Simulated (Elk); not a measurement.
**NaI under changes of volume**

One of the cells (33.899 Å³/atom); the others are scaled copies at fixed shape and fractional positions:

```
I Na
1.0
     0.00000    3.23640    3.23640
     3.23640    0.00000    3.23640
     3.23640    3.23640    0.00000
I Na
1 1
Direct
  0.50000 0.50000 0.50000
  0.00000 0.00000 0.00000
```

| Property | Result |
| --- | --- |
| Program | Elk 11.2.3 (patched build) |
| Functional | LDA |
| Potentials or basis | APW+lo converged |
| rgkmax | 10 |
| k mesh | 7 × 7 × 7 |
| Occupations | fermi-dirac, width 0.05 eV |
| Spin | no spin polarisation |

```tsv
volume (Å³/atom)	energy over the lowest point (meV/atom)	gap on the mesh (eV)
31.865	0.00	3.50
32.543	3.80	3.44
33.221	?	?
33.899	15.34	3.33
34.577	22.78	3.28
35.255	31.10	3.23
35.933	40.27	3.19
```

Task: What does the run at 33.221 Å³/atom give?

Result: Energy over the lowest point 8.97 meV/atom; gap on the mesh 3.38 eV.

Worked out: A Birch-Murnaghan fit of order 3 (a polynomial in V^(-2/3)) to the other rows has no minimum within the range. It gives 8.97 meV/atom at 33.221 Å³/atom, against the run's 8.97. A straight line through the other rows of the gap, of slope -2.6 eV per unit of ln V (its deformation potential), gives 3.39 eV, against the run's 3.38.

Energies are extrapolated to zero smearing.

Caveats: spin-orbit coupling is left out, which moves the levels of the heavy elements; some core charge leaks from the spheres.

Cost: 7 timed runs behind this (LDA equation of state; inputs of 2 atoms) needed 40 to 48 s of wall time each (median 43 s), on 2 threads of Arm Neoverse V2. Launch command: `OMP_NUM_THREADS=2 elk`. The hosts were shared with other jobs.
